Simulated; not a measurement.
Runs of the program on LiHg. Symmetry: Pm-3m, No. 221, cubic system. The conventional cell has a = 3.287 Å, b = 3.287 Å, c = 3.287 Å, α = 90.00°, β = 90.00°, γ = 90.00°. Hg (site symmetry m-3m) has 8 Li at 2.85 Å as nearest neighbours. Li (site symmetry m-3m) is surrounded by 8 Hg at 2.85 Å.

```csv
task,level,cell,points for each segment of the path,gap on the mesh (eV),pressure (GPa),relaxed volume (Å³/atom)
relaxation of cell and atoms,BLYP,relaxed,-,none,0.0,20.49
relaxation of cell and atoms,PBEsol,relaxed,-,none,0.0,(a)
relaxation of cell and atoms,revPBE,relaxed,-,none,0.0,19.80
relaxation of cell and atoms,RPBE,relaxed,-,none,0.0,(b)
relaxation of the atoms,PBE,atoms relaxed from: strained by +1 %,-,none,1.7,-
band structure,PBE,as given,14,none,2.0,-
```

Alike in all rows: potentials or basis built-in PAW; no spin polarisation; k mesh 8 × 8 × 8; cutoff (eV) 420; smearing fermi-dirac 0.05 eV.

Problem. Fill in the values left out.

Solution. (a) 17.40; (b) 20.05.

Caveats: the plane-wave basis is chosen anew once the cell has moved, so the energies of steps on either side of that aren't comparable (some runs); the PAW data sets come from PBE, with cores solved anew for the run's functional, which leaves a small shift of forces and pressure (some runs); the volume moved by over 15 % (some runs); the relaxation stopped at its first step, so nothing moved (some runs); the thresholds are loose for stress (some runs); spin-orbit coupling is left out, which moves the levels of the heavy elements (some runs).

A k mesh can miss the band edges, and the runs leave out spin-orbit coupling on Hg.

A gap of «none» marks a metal or a gap under the smearing width.

Wall times with 2 atoms in the input: PBE band structure, 1.2 s; PBE relaxation, 1.3 s; PBEsol cell relaxation, 2.4 s; BLYP cell relaxation, 2.6 s; RPBE cell relaxation, 3.1 s; revPBE cell relaxation, 3.2 s. They ran on 2 threads of Arm Neoverse V2. Launch command: `dft run input.yaml --threads 2 --pin off --max-ram 5632MiB --backend cpu --events-out ev --progress --plain --runs-dir out`. Each time covers all that its run computed. The hosts were shared, and the program was a development build.
